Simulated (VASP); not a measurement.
A run of VASP 6.6.1 is set up as follows.

INCAR

```
SYSTEM = TaRu
PREC = Accurate
ENCUT = 600
EDIFF = 1E-6
ISMEAR = 0
SIGMA = 0.1
LREAL = .False.
LASPH = .True.
NELM = 80
ALGO = Normal
ISIF = 3
LWAVE = .False.
LCHARG = .False.
GGA = PE
IVDW = 12
IBRION = 2
NSW = 70
EDIFFG = -0.005
```

File KPOINTS:

```
Automatic mesh
0
Gamma
  14 14 14
  0 0 0
```

POSCAR

```
TaRu
1.0
    3.1736664302      0.0000000000      0.0000000000
    0.0000000000      3.1736664302      0.0000000000
    0.0000000000      0.0000000000      3.1736664302
Ta Ru
1 1
Direct
    0.5000000000      0.5000000000      0.5000000000
    0.0000000000      0.0000000000      0.0000000000
```

Potentials or basis: VASP PAW PBE potentials, release 64 (Ta_pv, Ru_pv).

Launch:

```console
$ cat potpaw_PBE.64/Ta_pv/POTCAR potpaw_PBE.64/Ru_pv/POTCAR > POTCAR
$ mpirun -np 1 vasp_std > vasp.out
```

What does it give for the relaxed volume?

15.57 Å³/atom.

What does it give for the space group after relaxing (to 0.05 Å)?

Pm-3m (No. 221).

Estimate the relaxed cell.

a = 3.146 Å, b = 3.146 Å, c = 3.146 Å, α = 90.00°, β = 90.00°, γ = 90.00°.

Estimate the band gap on the k mesh.

none (metal or under the smearing width).

Final structure:
```
Ta Ru
1.0
     3.14640    0.00000    0.00000
     0.00000    3.14640    0.00000
     0.00000    0.00000    3.14640
Ta Ru
1 1
Direct
  0.50000 0.50000 0.50000
  0.00000 0.00000 0.00000
```

Caveat: pairwise dispersion overbinds metals, which lowers pressure and volume. The run has no spin-orbit coupling, so splittings on Ta are missing.

The PBE+D3(BJ) cell relaxation behind this (2 atoms in its input) needed 1.9 min on one MPI rank of Intel Xeon 6975P-C (Granite Rapids). The host was shared with other jobs.
